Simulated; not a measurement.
## Notes on SiO2

```
CELL_PARAMETERS angstrom
4.16763 0.00000 0.00000
0.00000 3.97391 0.00000
-3.73867 0.00000 6.56342
ATOMIC_POSITIONS crystal
Si 0.00000 0.49891 0.00000
Si 0.00000 0.50109 0.50000
Si 0.30231 0.10448 0.37836
Si 0.30231 0.89552 0.87836
O 0.34155 0.26088 0.58341
O 0.34155 0.73912 0.08341
O 0.68329 0.20774 0.38310
O 0.68329 0.79226 0.88310
O 0.13105 0.27048 0.86496
O 0.13105 0.72952 0.36496
O 0.98917 0.30762 0.18536
O 0.98917 0.69238 0.68536
```

Method: LDA, no spin polarisation; PAW, plane waves to 420 eV, 6×5×3 Γ-centred mesh, fermi-dirac occupations (width 0.1 eV), atoms fixed.

**Question.** What is the formation energy?

**Answer.** -2.61 eV an atom against the elements' usual phases (free molecules for gases, crystals otherwise, with no correction for O₂ or N₂), so it is bound against them; other compounds may still compete. Relaxing would lower it.

**Question.** Metal or insulator? Give the gap.

**Answer.** The gap is 3.59 eV, indirect (the least direct gap found is 4.06 eV). A semilocal functional usually gives too small a gap.

**Question.** Which atom feels the largest force, and which way?

**Answer.** The largest is on O11 (and as large on other atoms): 4.52 eV/Å, components (0.40, -2.57, -3.69). It makes 109° with the line to a nearest neighbour, Si3 at 1.61 Å.

**Question.** What does the stress say?

**Answer.** The pressure is 21.4 GPa (compression positive), so with the atoms held at these fractions the cell would first expand; the forces are large, so a full relaxation may end otherwise. The principal stresses 17.1, 17.9, 29.1 GPa differ, so its shape would change too.

Origin: a database entry at a rescaled volume. Caveats: forces this large suggest misplaced atoms in the database entry; atoms or cell far from equilibrium.

Timing: the run behind this (12 atoms in its input) needed 16 s (wall time) on one thread of Intel Xeon 6975P-C (Granite Rapids). Command: `dft run input.yaml --threads 1 --pin off --max-ram 2560MiB --backend cpu --events-out ev --progress --plain --runs-dir out`. The host was shared, so the time is rough. The program was a development build.
